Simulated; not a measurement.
**Sc3OsC4: reading a single point**

```
Sc Os C
1.0
     0.00000    0.00000   12.28382
     3.30740    0.00000    0.00000
     0.00000    4.45287    0.00000
Sc Os C
6 2 8
Direct
  0.00000 0.00000 0.50000
  0.50000 0.50000 0.00000
  0.19096 0.00000 0.00000
  0.69096 0.50000 0.50000
  0.30904 0.50000 0.50000
  0.80904 0.00000 0.00000
  0.00000 0.50000 0.00000
  0.50000 0.00000 0.50000
  0.37139 0.00000 0.16140
  0.87139 0.50000 0.66140
  0.37139 0.00000 0.83860
  0.87139 0.50000 0.33860
  0.12861 0.50000 0.33860
  0.62861 0.00000 0.83860
  0.12861 0.50000 0.66140
  0.62861 0.00000 0.16140
```

Method: PBE, no spin polarisation; PAW, plane waves to 420 eV, 3×10×7 Γ-centred mesh, fermi-dirac occupations (width 0.1 eV), atoms fixed.

Task: What is the formation energy?

Result: -0.44 eV an atom against the elements' usual phases (free molecules for gases, crystals otherwise, with no correction for O₂ or N₂), so it is bound against them; other compounds may still compete. Relaxing would lower it.

Task: Metal or insulator?

Result: It is a metal, with about 4.8 states/eV a cell as the mean within 0.25 eV of the Fermi level, mostly Sc d (37 %), C p (36 %) and Os d (22 %).

Task: Describe some of the short contacts.

Result: C–C at 1.44 Å: least valence density 1.83 e/Å³ and ELF 0.88 there. Os–C at 2.18 Å: least valence density 0.68 e/Å³ and ELF 0.34 there. Sc–C at 2.33 Å: least valence density 0.35 e/Å³ and ELF 0.17 there. Both are smooth PAW fields, read partly inside the augmentation spheres.

Task: Which atom feels the largest force, and which way?

Result: The largest is on C9 (and as large on other atoms): 0.05 eV/Å, components (0.00, 0.02, 0.05). It makes 116° with the line to a nearest neighbour, C11 at 1.44 Å.

Task: What does the stress say?

Result: The pressure is 5.5 GPa (compression positive), so with the atoms held at these fractions the cell would first expand. The principal stresses 5.0, 5.4, 6.0 GPa differ, so its shape would change too.

Origin: a database entry at a rescaled volume.

The run behind this (16 atoms in its input) took 3.3 min (wall time) on one thread (processor not recorded). The program was a development build.
